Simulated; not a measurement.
Crystal: CdO2.

```
Cd O
1.0
     2.71467   -5.95232    0.00000
     2.71467    5.95232    0.00000
    -2.44315    0.00000    2.71491
Cd O
2 4
Cartesian
  0.2572 4.2058 2.5493
  0.2572 -4.2058 2.5493
  1.4690 2.8399 1.1497
  1.4690 -2.8399 1.1497
  1.6136 0.0000 2.2391
  -1.2869 0.0000 1.7112
```

The cell comes from a database or a generator and needn't be the stable form of this composition.

Base run:

```yaml
Program: an electronic-structure code
Functional: r2SCAN
Potentials_or_basis: built-in PAW
Cutoff: "500 eV (not typed: the program's choice for these potentials)"
k_mesh: 7 × 7 × 10
Occupations: fermi-dirac, width 0.05 eV
Spin: no spin polarisation
```

Its results: band gap on the k mesh none (metal or under the smearing width); pressure -7.5 GPa; largest force 2.490 eV/Å.

Problem. The run is repeated on the same cell with these changes: functional from r2SCAN to LDA; cutoff from 500 eV (not typed: the program's choice for these potentials) to 420 eV (not typed: the program's choice for these potentials). What comes out?

Solution. Band gap on the k mesh none (metal or under the smearing width); pressure -13.0 GPa; largest force 1.995 eV/Å.

Caveats: the PAW data sets come from PBE, with cores solved anew for the run's functional, which leaves a small shift of forces and pressure; forces of over 1 eV/Å show positions far from the minimum, so gaps and moduli don't describe the material at rest.

Wall time of the runs with 6 atoms in the input: LDA band structure, 34 s; r2SCAN band structure, 66 s. They ran on 2 threads of Intel Xeon Platinum 8488C (Sapphire Rapids). Launch command: `dft run input.yaml --threads 2 --pin off --max-ram 5632MiB --backend cpu --events-out ev --progress --plain --runs-dir out`. This isn't a like-for-like benchmark. The hosts were shared, and the program was a development build.
